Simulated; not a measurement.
Stationary points along a deformation path in NaBi

All numbers below come from an electronic-structure code, DFT LDA, scalar-relativistic, plane waves, PAW. Cutoff 420 eV, Γ-centred 16×16×12 k-points, Gaussian smearing of 0.15 eV. Spin–orbit coupling is left out, which can shift energies with elements as heavy as these. No spin polarisation. Energies are free energies at this smearing, counted from the undisturbed cell; pressure is positive in compression.

Reference structure (as given, not relaxed at this level; it stands at -1.9 GPa, and it needn't be the usual structure):

```
Na Bi
1.0
     3.40520    0.00000    0.00000
     0.00000    3.40520    0.00000
     0.00000    0.00000    4.86714
Na Bi
1 1
Direct
  0.50000 0.50000 0.50000
  0.00000 0.00000 0.00000
```

At fixed volume and fractional coordinates, lengths along (0.000, 0.000, 1.000) are scaled against those across it; ρ is that ratio over its starting value. V = 28.218 Å³/atom. Δσ is the stress along the axis less the mean stress across it (compression positive).

| ρ | ΔE (meV/atom) | Δσ (GPa) | space group |
| --- | --- | --- | --- |
| 0.800 | 59.8 | 2.23 | P4/mmm |
| 0.850 | 41.4 | 2.80 | P4/mmm |
| 0.920 | 15.9 | 2.48 | P4/mmm |
| 0.960 | 5.3 | 1.69 | P4/mmm |
| 1.000 | 0.0 | 0.40 | P4/mmm |
| 1.050 | 3.6 | -1.71 | P4/mmm |
| 1.100 | 17.9 | -3.50 | P4/mmm |
| 1.200 | 70.6 | -7.16 | P4/mmm |

**Question.** How does the stress give the slope of the energy, and where is the energy stationary?

**Answer.** Along the path d ln(length) is 2/3 d ln ρ on the axis and −1/3 d ln ρ across it, so dE/d ln ρ = −(2/3) V Δσ: the energy falls with ρ where Δσ is positive. Δσ vanishes or changes sign between ρ = 1.000 and 1.050, a minimum (near 1.01 by linear interpolation). Pairs of stationary points between two samples would go unseen, and could change a minimum read from distant neighbours into a maximum.

**Question.** Integrate that slope from ρ = 1 to 0.850 by the trapezoid rule.

**Answer.** With V/N in Å³ and 1 eV/Å³ = 160.2 GPa the slopes at ρ = 1.000, 0.960, 0.920, 0.850 are -48, -198, -292, -329 meV/atom per unit of ln ρ. The steps add 5.0 + 10.4 + 24.5 = 40.0 meV/atom, against 41.4 from the energies; the trapezoid rule misses the curvature of the slope within each step.

In a metal these slopes depend on the k mesh and the smearing.

Timing: 8 of the runs behind this (LDA single point; inputs of 2 atoms) took 9.6 to 13 s of wall time each (median 10 s), on one thread (processor not recorded). The program was a development build.
